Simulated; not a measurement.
Ge$_{2}$Pt: computed properties

All numbers below come from an electronic-structure code, DFT PBE, scalar-relativistic, plane waves, PAW.

Cutoff 420 eV; k points 6×6×12 on the computed 6-atom cell (Γ-centred); Gaussian smearing, width 0.10 eV; no spin polarisation.

The structure is relaxed at this level of theory with its symmetry kept. Whether it is the stable form of this composition wasn't checked.

```
Ge Pt
1.0
     5.82482    0.00000    0.00000
     0.00000    6.27297    0.00000
     0.00000    0.00000    2.99810
Ge Pt
4 2
Direct
  0.16929 0.62766 0.00000
  0.83071 0.37234 0.00000
  0.33071 0.12766 0.50000
  0.66929 0.87234 0.50000
  0.00000 0.00000 0.00000
  0.50000 0.50000 0.50000
```

- Space group: Pnnm (No. 58)
- Volume per atom: 18.26 Å³
- Formation energy from the elements' standard states (uncorrected): -0.341 eV/atom
- Kohn–Sham band gap: none (metal)
- Density of states at the Fermi level: 2.00 states/eV per cell
- Löwdin character within 0.5 eV of the Fermi level: Ge 4p 62 %, Pt 5d 26 %
- Bader charges (e): Ge (4 in the cell) 0.39, Pt (2 in the cell) -0.77

Spin-orbit coupling is left out, which matters for the bands of heavy elements.

Cost: 3 timed runs behind this took 1.4 s to 1.7 min of wall time each, on one thread of AMD EPYC 9R45 (Zen 5), where recorded. For example: PBE single point, 1.7 min. Some hosts were shared, and the program was a development build.
